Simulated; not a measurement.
**TiSe: levels along high-symmetry lines**

```
Ti Se
1.0
     3.55900    0.00000    0.00000
    -1.77950    3.08218    0.00000
     0.00000    0.00000    6.22000
Ti Se
2 2
Direct
  0.00000 0.00000 0.00000
  0.00000 0.00000 0.50000
  0.33333 0.66667 0.25000
  0.66667 0.33333 0.75000
```

Atom numbers follow the list: Ti1, Ti2, Se3, Se4.

The geometry is COD entry 9008919, unchecked; take it as a test cell.

Method: DFT, PBE, all-electron LAPW, scalar-relativistic.

Settings: a Γ-centred 12×12×6 k mesh, Fermi–Dirac smearing of 0.08 eV, basis error target 1 meV/atom, no spin polarisation.

Points in fractions of the reciprocal vectors of this cell: Γ (0, 0, 0), M (0.5, 0, 0), K (0.333, 0.333, 0), A (0, 0, 0.5), L (0.5, 0, 0.5), H (0.333, 0.333, 0.5). The path joins them by straight lines in the order Γ–M–K–Γ–A–L–H–A–L; legs that retrace an earlier one aren't tabulated. Energies are in eV from the Fermi level.

**Question.** List the levels at Γ between -8 and 2 eV.

**Answer.** -7.64, -4.23 (×2), -2.35, -1.89, -1.70 (×2), -0.46 (×2), -0.42 (×2), 1.17 (×2).

**Question.** List the levels at H between -8 and 2 eV.

**Answer.** -6.30 (×2), -5.68 (×2), -4.68 (×2), -0.29 (×2), 0.79 (×2), 1.47 (×2), 1.49 (×2).

**Question.** List the levels at M between -8 and 2 eV.

**Answer.** -7.41, -5.84, -5.28, -4.94, -4.49, -3.41, -2.04, -0.29, 0.69, 1.09, 1.28, 1.41, 1.89.

**Question.** What is the band gap?

**Answer.** none: bands cross the Fermi level, a metal.

Time and hardware: the run behind this (4 atoms in its input) needed 39 s of wall time on one thread (processor not recorded). The program was a development build.
